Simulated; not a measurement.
## KCrO2 (R-3m): total moment held at 0.6 μB

Computed with DFT, PBE, all-electron LAPW, scalar-relativistic.

Command: `dft run input.yaml --threads 2 --pin off --max-ram 6144MiB --backend cpu --events-out ev --progress --plain --runs-dir out`

```yaml
crystal:
  lattice:
    - [1.522125, 0.8787992785, 5.9640666667]
    - [-1.522125, 0.8787992785, 5.9640666667]
    - [0.0, -1.757598557, 5.9640666667]
  atoms:
    - { symbol: K, position: [0.0, 0.0, 0.0] }
    - { symbol: Cr, position: [0.5, 0.5, 0.5], spin: 0.6 }
    - { symbol: O, position: [0.2241, 0.2241, 0.2241] }
    - { symbol: O, position: [0.7759, 0.7759, 0.7759] }
magnetization:
  spin_polarized: true
  initial_magnetization: 0.6
  spin_locking: { lock_magnetization: hard }
kpoints:
  mp_grid: { grid: [13, 13, 13] }
scf:
  occupations: { method: fermi_dirac, width: 0.05 }
  lower_state_search: "off"
hamiltonian:
  xc: pbe
  pseudopotentials: { kind: all_electron, lapw: { basis_error: 0.001 } }
output:
  forces: true
  stress: true
  eigenvalues: false
```

Log:

```
settings of this run that can trade accuracy for cost: output.eigenvalues: false. Do not mix this run's numbers with those of runs without the same settings; the input reference describes each key
LAPW: plane waves up to 10.098 Å⁻¹, error target 1.0e-3 eV per atom; small_component_spin mean_spin; O in spheres of 0.931 Å, 8 of its electrons in bands, Dirac shells []; K in spheres of 1.105 Å, 17 of its electrons in bands, Dirac shells []; Cr in spheres of 1.105 Å, 20 of its electrons in bands, Dirac shells [] (how accurate: hamiltonian.pseudopotentials.lapw.basis_error, Limitations)
Engine: dft
Pseudopotentials: kind: all_electron
Pseudopotential: K, LAPW, valence charge 17, lapw/all_electron/scalar/gaussian/K, Koelling and Harmon's equation, gaussian nucleus
Pseudopotential: Cr, LAPW, valence charge 20, lapw/all_electron/scalar/gaussian/Cr, Koelling and Harmon's equation, gaussian nucleus
Pseudopotential: O, LAPW, valence charge 8, lapw/all_electron/scalar/gaussian/O, Koelling and Harmon's equation, gaussian nucleus
Functional definition: PBE
  parameter kappa = 0.804
  parameter beta = 0.06672455060314922
  exchange = pbe_x(kappa = kappa, mu = beta*pi^2/3)
  correlation = pbe_c(beta = beta)
Crystal: 4 atoms, lattice volume = 47.867 Å³
Basis set: ecut = 388.5386008251056 eV, 811 PW (Γ), FFT grids on a1−a3, a2−a3, a3, exchange–correlation at level 2
Bands: 33, of which v1, the nominal top of the filled ones, is band 27 counted from 1 (26 counted from 0)
Symmetry: 12 space group operations
Space group: R-3m (ITA 166), of the structure as read, at distance tolerance 3.6e-5 Å
Magnetic group: BNS 166.97 (UNI 1327), of the structure as read, at distance tolerance 3.6e-5 Å
k-points: 231 of 2197
Non-local potential: K, projectors of the file, none
Non-local potential: Cr, projectors of the file, none
Non-local potential: O, projectors of the file, none
Initial density: superposition of atomic densities (chi_scale 0.1, normalization cell, long waves kept (reshape's long-wave potential 0.36 eV rms))
Starting moments: Σ|m| = 0.6 μB on 1 of 4 sites
Initial wavefunctions: plane waves of lowest kinetic energy (no species holds an atomic orbital)
Functional: x = pbe(κ = 0.804, μ = 0.2195149727645171), c = pbe(β = 0.06672455060314922)
iter 1 solved again at ethr=3.02e-2 eV; its pass at ethr=1.00e-1 eV (dr2=1.60e1 eV) is discarded
SCF iter   1: F=—  HF=-49085.361439 eV  |F-HF|=—  |Δ(HF+E_count)|=         —  Δρ=8.05e-2 (↑8.03e-2 ↓8.05e-2)  dr2=1.60e1  dr2_m=2.40e-3  M=0.600 μB ∫|m|=0.619 μB  β_m=0.30  ethr=3.02e-2  ⟨swp⟩=2.0  Hψ=92453  notcnv=0
preconditioner: auto → Kerker (q_TF=auto, 2.775 Å⁻¹)  [metal: Δε(μ)=0.002 eV  Ē_g=14.943 eV  σ=0.050 eV  W_gap=0.01  n_scr=22 (ndim 8)  ℏωp=26.8 eV  f_vac=0.000  D(μ)=3.36/eV (n_scr^D=36)]
spin=Collinear: Kerker preconditioning applied to the charge; magnetization (m = ρ↑ − ρ↓) channel mixes plain (no charge-response kernel on spin).
iter 2 solved again at ethr=1.73e-3 eV; its pass at ethr=3.02e-2 eV (dr2=9.16e-1 eV) is discarded
[...]
the basis was enlarged: its passes take 1.2 MiB over the memory plan, 2 of 2 planned eigensolver slots
[...]
SCF iter  14: F=—  HF=-49078.263493 eV  |F-HF|=—  |Δ(HF+E_count)|=   9.12e-7  Δρ=7.29e-6 (↑7.29e-6 ↓6.56e-6)  dr2=4.39e-8  dr2_m=1.43e-8  M=0.600 μB ∫|m|=1.382 μB  β_m=0.88  ethr=1.55e-9  ⟨swp⟩=3.0  Hψ=46373  notcnv=0
iter 15 did not close the SCF: its close was put off for a basis of augmented plane waves that was refined there (scf_convergence_deferred on its scf_iter line)
SCF iter  15: F=-49078.263493 eV  HF=-49078.263493 eV  |F-HF|=4.95e-10  |Δ(HF+E_count)|=   1.27e-7  Δρ=1.86e-6 (↑1.86e-6 ↓1.28e-6)  dr2=4.63e-9  dr2_m=2.28e-10  M=0.600 μB ∫|m|=1.382 μB  β_m=0.93  ethr=8.28e-11  ⟨swp⟩=3.0  Hψ=47402  notcnv=0
SCF iter  16: F=—  HF=-49078.263578 eV  |F-HF|=—  |Δ(HF+E_count)|=         —  Δρ=1.05e-6 (↑1.04e-6 ↓1.05e-6)  dr2=6.86e-10  dr2_m=9.71e-11  M=0.600 μB ∫|m|=1.382 μB  β_m=0.93  ethr=1.31e-11 (applied; sched 8.74e-12)  ⟨swp⟩=4.0  Hψ=48472  notcnv=0
the basis was enlarged: its passes take 2.0 MiB over the memory plan, 2 of 2 planned eigensolver slots
SCF iter  17: F=-49078.263579 eV  HF=-49078.263579 eV  |F-HF|=7.58e-9  |Δ(HF+E_count)|=   7.52e-7  Δρ=6.82e-7 (↑6.82e-7 ↓6.23e-7)  dr2=8.18e-10  dr2_m=3.28e-11  M=0.600 μB ∫|m|=1.382 μB  ethr=1.21e-11 (applied; sched 1.29e-12)  ⟨swp⟩=2.6  Hψ=45336  notcnv=0
SCF 1 converged in 17 iterations: F = -49078.263579 eV  dr2 = 8.18e-10
SCF converged after 17 iterations
Stability checked in part: among states of this total moment the steps that led to this state did not find it unstable. No probe was made; neither looks for a lower state of another moment (fixed_total_moment; see scf.lower_state_search)
Magnetization: 0.6000 μB (26.8000 up, 26.2000 down)
Absolute magnetization: 1.3824 μB (∫|ρ↑−ρ↓|)
Spin contamination: 0.8035 ħ² per cell (⟨S²⟩ above its minimum at these occupations)
Per-site moments (μB) at R_I (Å): [(-0.001346614129559498, 1.1050738106274696), (0.5706574502594925, 1.1050738106274696), (0.0015409471629141969, 0.9308859573749009), (0.0015409471629141969, 0.9308859573749009)]
Free energy (F): -49078.263579 eV
Harris-Foulkes:  -49078.263579 eV  (|F-HF|=7.58e-9)
Internal energy: -49078.235142 eV  (E = F + TS)
E sigma→0 (E₀):  -49078.249361 eV
Entropy (-TS):   -0.028437 eV (-7.109 meV/atom)
Fermi energy:    12.368445 (↑ 11.880179, ↓ 12.856711) eV
--- Per-component energies (eV) ---
  E_band       = -7781.887861
  E_kinetic    = 49516.935569
  E_xc         = -2705.209674
  E_electrostatic = -95889.961037  (all electrons and nuclei)
  E_smearing   = -0.028437  (= −TS)
  E_closure    = 0.000000  (closes the sum)
  E_atoms      = -49051.642056  (free atoms, spherical and without spin; not in F)
  Σ components = -49078.263579   (vs F -49078.263579, Δ=0.00e0)
  Basis errors (estimates in eV, not in F): energy 3.8e-4 per atom: plane waves 3.4e-4 (1.9e-4 summed), levels above the bands 1.1e-45, relativity 5.5e-8, radial functions 4.2e-5, core shells 2.2e-7; eigenvalues (radial functions only) 1.4e-5; not estimated: angular momenta, meshes, grids; target (lapw.basis_error) 1.0e-3; muffin-tin radii O 0.931 Å, K 1.105 Å, Cr 1.105 Å
--- Forces (eV/Å), atoms counted from 1 ---
  atom   1  K     -0.00000000     0.00000000     0.00000000
  atom   2  Cr    -0.00000000    -0.00000000    -0.00000000
  atom   3  O     -0.00000000     0.00000000    -0.01637270
  atom   4  O      0.00000000    -0.00000000     0.01637270
  max |Σ_I F_I| component: 1.77e-30 eV/Å
--- Stress (GPa, compression-positive) ---
       -0.566072       0.000000      -0.000000
        0.000000      -0.566072       0.000000
       -0.000000       0.000000       0.739970
  P = ⅓ Tr σ = -0.1307 GPa (-1.307 kbar)
settings of this run that can trade accuracy for cost: output.eigenvalues: false. Do not mix this run's numbers with those of runs without the same settings; the input reference describes each key
```

Site moments (μB): K1 0.00, Cr2 0.57, O3 0.00, O4 0.00. Cell moment 0.60 μB.

The magnetic group in the log treats spin as a scalar label, without spin–orbit coupling.

The runs typed with the search for lower states off end where their start leads. None of this fixes the real material's magnetic order: only patterns that fit the cell were computed, without spin fluctuations and on one mesh and smearing, with a functional that can overstate moments.

It took 6.2 min on 2 threads of Arm Neoverse N1, with other jobs on the host, peak memory 2.2 GiB.
